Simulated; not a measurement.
Runs of the program on GaAs. Symmetry: Imm2, No. 44, orthorhombic system. Conventional cell: a = 4.956 Å, b = 5.263 Å, c = 2.970 Å, α = 90.00°, β = 90.00°, γ = 90.00°. As (site symmetry mm2) has 4 Ga at 2.67 to 2.69 Å and 2 As at 2.97 Å as nearest neighbours. Around Ga (site symmetry mm2) lie 4 As at 2.67 to 2.69 Å and 2 Ga at 2.97 Å. Measurements of this composition are mostly on another form, of space group No. 216.

| screening (1/Å) | share of exact exchange | gap on the mesh (eV) | pressure (GPa) | largest force (eV/Å) |
| --- | --- | --- | --- | --- |
| 0.2 | 0.05 | none | (a) | 0.02 |
| 0.2 | 0.15 | none | -2.0 | 0.02 |
| 0.2 | 0.25 | none | -3.4 | 0.02 |
| 0.2 | 0.3 | none | (c) | (b) |
| 0.2 | 0.1 | none | -1.3 | 0.02 |
| 0.2 | 0.2 | none | -2.7 | 0.02 |
| 0.4 | 0.25 | none | -2.3 | 0.02 |
| 0.6 | 0.25 | none | -1.5 | 0.02 |

Alike in all rows: task single point; level HSE06 form with a typed share of exact exchange; potentials or basis built-in PAW; no spin polarisation; cell as given; k mesh 5 × 5 × 5; cutoff (eV) 420; smearing fermi-dirac 0.05 eV; the mesh is coarse, so values aren't converged.

Q: Fill in the values left out.

A: (a) -0.7; (b) 0.03; (c) -4.0.

Caveats: all runs use coarse meshes; the PAW data sets come from PBE, with cores solved anew for the run's functional, which leaves a small shift of forces and pressure; the thresholds are loose for stress.

A k mesh can miss the band edges, and the runs leave out spin-orbit coupling on As, Ga.

A gap of «none» marks a metal or a gap under the smearing width.

Timing: 8 timed runs behind this (inputs of 2 atoms) took 29 to 40 s of wall time each (median 33 s), on 2 threads of Intel Xeon at 2.7 GHz. Launch command: `dft run input.yaml --threads 2 --pin off --max-ram 5632MiB --backend cpu --events-out ev --progress --plain --runs-dir out`. The hosts were shared with other jobs. The program was a development build.
